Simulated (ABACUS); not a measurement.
**YN in ABACUS: the effect of functional**

YN:

```
Y N
1.0
    -2.66553    0.00000    2.66553
     0.00000    2.66553    2.66553
    -2.66553    2.66553    0.00000
Y N
1 1
Direct
  0.00000 0.00000 0.00000
  0.75000 0.75000 0.75000
```

The cell comes from a database or a generator and needn't be the stable form of this composition.

The cell isn't the ideal one: volume scaled by 1.02.

Alike in all runs:

* Program: ABACUS 3.10.1
* Task: equation of state
* Potentials or basis: SG15 ONCV 1.2 PBE
* Cutoff: 1143 eV
* Density cutoff: 4572 eV
* Basis: plane waves
* k mesh: 6 × 6 × 6
* Occupations: fermi-dirac, width 0.05 eV
* Spin: no spin polarisation

| functional | gap on the mesh (eV) | pressure (GPa) |
| --- | --- | --- |
| LDA | 1.82 | -7.6 |
| PBEsol | ? | ? |
| r2SCAN | 2.34 | -4.0 |
| SCAN | 2.29 | -4.1 |

Q: What does the run with functional PBEsol give?

A: gap on the mesh 1.87 eV; pressure -5.9 GPa.

Caveats: the potentials were made for another functional, which shifts forces and pressure.

A k mesh can miss the band edges.

Runs at the PBE level aren't shown here.

Wall-clock times with 2 atoms in the input: LDA equation of state, 3.2 s; PBEsol equation of state, 3.5 s; SCAN equation of state, 12 s; r2SCAN equation of state, 13 s. They ran on 4 MPI ranks of Intel Xeon Platinum 8488C (Sapphire Rapids). The times give a sense of scale, and aren't a controlled comparison. The hosts were shared, so the times are rough.
